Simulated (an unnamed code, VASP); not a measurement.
## Cu2O (Cuprite): VASP beside the unnamed code

The input INCAR:

```
SYSTEM = Cu2O
PREC     = Accurate       ! precision mode
ENCUT    = 520            ! plane-wave cutoff, eV
EDIFF    = 1E-6           ! SCF threshold, eV
ISMEAR   = 0              ! smearing method
SIGMA    = 0.013000000000000001 ! smearing width, eV
LREAL    = .False.        ! projectors in reciprocal space
LASPH    = .True.         ! aspherical terms in the spheres
NELM     = 100            ! most SCF steps
ALGO     = Normal         ! electronic algorithm
ISIF     = 2              ! what is computed and relaxed
LWAVE    = .False.        ! write WAVECAR
LCHARG   = .True.         ! write CHGCAR
GGA      = PE             ! functional
LELF     = .True.         ! ELF
LVHAR    = .True.
```

KPOINTS

```
regular mesh
0
Gamma
  6 6 6
  0 0 0
```

Contents of POSCAR:

```
Cu2O
1.0
    4.2600000000      0.0000000000      0.0000000000
    0.0000000000      4.2600000000      0.0000000000
    0.0000000000      0.0000000000      4.2600000000
Cu O
4 2
Direct
    0.7500000000      0.2500000000      0.7500000000
    0.7500000000      0.7500000000      0.2500000000
    0.2500000000      0.7500000000      0.7500000000
    0.2500000000      0.2500000000      0.2500000000
    0.5000000000      0.5000000000      0.5000000000
    0.0000000000      0.0000000000      0.0000000000
```

File input.yaml:

```yaml
crystal:
  lattice:
    - [4.26, 0.0, 0.0]
    - [0.0, 4.26, 0.0]
    - [0.0, 0.0, 4.26]
  atoms:
    - { symbol: Cu, position: [0.75, 0.25, 0.75] }
    - { symbol: Cu, position: [0.75, 0.75, 0.25] }
    - { symbol: Cu, position: [0.25, 0.75, 0.75] }
    - { symbol: Cu, position: [0.25, 0.25, 0.25] }
    - { symbol: O, position: [0.5, 0.5, 0.5] }
    - { symbol: O, position: [0.0, 0.0, 0.0] }
hamiltonian:
  xc: pbe
  pseudopotentials: { kind: paw }
kpoints:
  mp_grid: { grid: [6, 6, 6] }
scf:
  occupations: { method: gaussian, width: 0.013 }
output:
  forces: true
  stress: true
  eigenvalues: true
  write_density: true
  write_potential: true
  elf: true
  volumetric_format: npy
```

Alike in both runs: task single point; functional PBE; k mesh 6 × 6 × 6; occupations gaussian, width 0.013 eV; no spin polarisation.

```csv
,VASP,unnamed code
version,VASP 6.6.1,unnamed code
potentials or method,"VASP PAW PBE potentials, release 64 (Cu, O)",unnamed-code PAW
plane-wave cutoff (eV),520,420
valence electrons in the cell,56,88
```

|  | VASP | unnamed code | unnamed code less VASP |
| --- | --- | --- | --- |
| gap on the k mesh at the Fermi level (eV) | 0.54 | 0.53 | -0.005 |
| least direct gap on the mesh (eV) | 0.54 | 0.53 | -0.005 |
| pressure (GPa) | 4.0 | 3.2 | -0.78 |

The functional is the same, so the differences come from potentials, cutoffs and numerics. The two sets of potentials don't hold the same shells in valence.

Caveats: the pressure holds a Pulay correction of +0.4 GPa for the finite cutoff (unnamed code). A k mesh can miss the band edges. Expect the measured gap to be larger: semilocal functionals such as PBE lack the derivative discontinuity.

Cost of the runs:

|  | VASP | unnamed code |
| --- | --- | --- |
| wall time | not given | 6 s |
| run on | 1 core | 2 threads |
| processor | Intel Xeon Platinum 8375C (Ice Lake) | Intel Xeon at 2.5 GHz (Skylake/Cascade Lake) |
| launch command | `mpirun -np 1 vasp_std > vasp.out` | `dft run input.yaml --threads 2 --pin off --max-ram 5632MiB --backend cpu --events-out ev --progress --plain --runs-dir out` |

Each run was timed once on a host shared with other jobs, which can slow it. A run may also have computed things that aren't shown. The unnamed code was a development build. These times show the scale of the cost.
